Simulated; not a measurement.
TiSi2: the effect of functional

The system is TiSi2.

```xyz
3
Lattice="-1.4729 1.7121 4.2121 1.4729 -1.7121 4.2121 1.4729 1.7121 -4.2121" Properties=species:S:1:pos:R:3 pbc="T T T"
Ti    0.0000    0.0000    0.0000
Si    0.0000    0.0000    5.6448
Si    0.0000    0.0000    2.7793
```

The cell comes from a database or a generator and needn't be the stable form of this composition.

Alike in all runs:

| Quantity | Value |
| --- | --- |
| Program | unnamed code |
| Task | band structure |
| Potentials or basis | all-electron LAPW, scalar-relativistic |
| Cutoff | 202 eV (chosen from the basis error) |
| Basis error allowed | 0.002 eV/atom |
| k mesh | 12 × 12 × 12 |
| Occupations | fermi-dirac, width 0.05 eV |
| Spin | no spin polarisation |

| functional | pressure (GPa) | largest force (eV/Å) |
| --- | --- | --- |
| PBEsol | -3.6 | 0.07 |
| LDA | ? | ? |
| r2SCAN | -2.4 | 0.04 |

Q: What does the run with functional LDA give?

A: Pressure -6.6 GPa; largest force 0.12 eV/Å.

Wall time of the runs with 3 atoms in the input: LDA band structure, 22 s; PBEsol band structure, 23 s; r2SCAN band structure, 25 s. They ran on 2 threads of Arm Neoverse V2. This isn't a like-for-like benchmark. The hosts were shared, so the times are rough. The program was a development build.
